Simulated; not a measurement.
## Si2Mo: the effect of functional

The system is Si2Mo.

```xyz
3
Lattice="-1.5784 1.5784 3.8774 1.5784 -1.5784 3.8774 1.5784 1.5784 -3.8774" Properties=species:S:1:pos:R:3 pbc="T T T"
Mo    0.0000    0.0000    0.0000
Si    0.0000    0.0000    5.1724
Si    0.0000    0.0000    2.5823
```

The cell isn't the ideal one: volume scaled by 0.96.

Alike in all runs:

```yaml
Program: an electronic-structure code
Task: single point
Potentials_or_basis: all-electron LAPW, scalar-relativistic
Cutoff: 211 eV (chosen from the basis error)
Basis_error_allowed: 0.002 eV/atom
k_mesh: 12 × 12 × 12
Occupations: fermi-dirac, width 0.05 eV
Spin: no spin polarisation
```

| functional | pressure (GPa) | largest force (eV/Å) |
| --- | --- | --- |
| LDA | 3.0 | 0.31 |
| PBEsol | ? | ? |
| r2SCAN | 8.3 | 0.28 |

Q: What does the run with functional PBEsol give?

A: Pressure 6.7 GPa; largest force 0.26 eV/Å.

Wall times with 3 atoms in the input: PBEsol single point, 20 s; LDA single point, 20 s; r2SCAN single point, 23 s. They ran on 2 threads of Arm Neoverse V2. The times give a sense of scale, and aren't a controlled comparison. The hosts were shared with other jobs. The program was a development build.
